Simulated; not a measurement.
MgS: the effect of functional

MgS:

```
S Mg
1.0
     0.00000    2.88869    2.88869
     2.88869    0.00000    2.88869
     2.88869    2.88869    0.00000
S Mg
1 1
Direct
  0.25000 0.25000 0.25000
  0.00000 0.00000 0.00000
```

The cell comes from a database or a generator and needn't be the stable form of this composition.

The cell isn't the ideal one: volume scaled by 1.06.

Alike in all runs:

| Quantity | Value |
| --- | --- |
| Program | unnamed code |
| Task | single point |
| Potentials or basis | all-electron LAPW, scalar-relativistic |
| Cutoff | 200 eV (chosen from the basis error) |
| Basis error allowed | 0.001 eV/atom |
| k mesh | 8 × 8 × 8 |
| Occupations | fermi-dirac, width 0.05 eV |
| Spin | no spin polarisation |

```tsv
functional	gap on the mesh (eV)	pressure (GPa)
LDA	2.89	-4.9
PBEsol	3.01	-3.3
r2SCAN	?	?
```

What does the run with functional r2SCAN give?

gap on the mesh 3.83 eV; pressure -3.2 GPa.

Wall time of the runs with 2 atoms in the input: LDA single point, 14 s; PBEsol single point, 17 s; r2SCAN single point, 17 s. They ran on one thread of Intel Xeon at 2.5 GHz (Skylake/Cascade Lake). Each time covers all that its run computed. The hosts were shared with other jobs. The program was a development build.
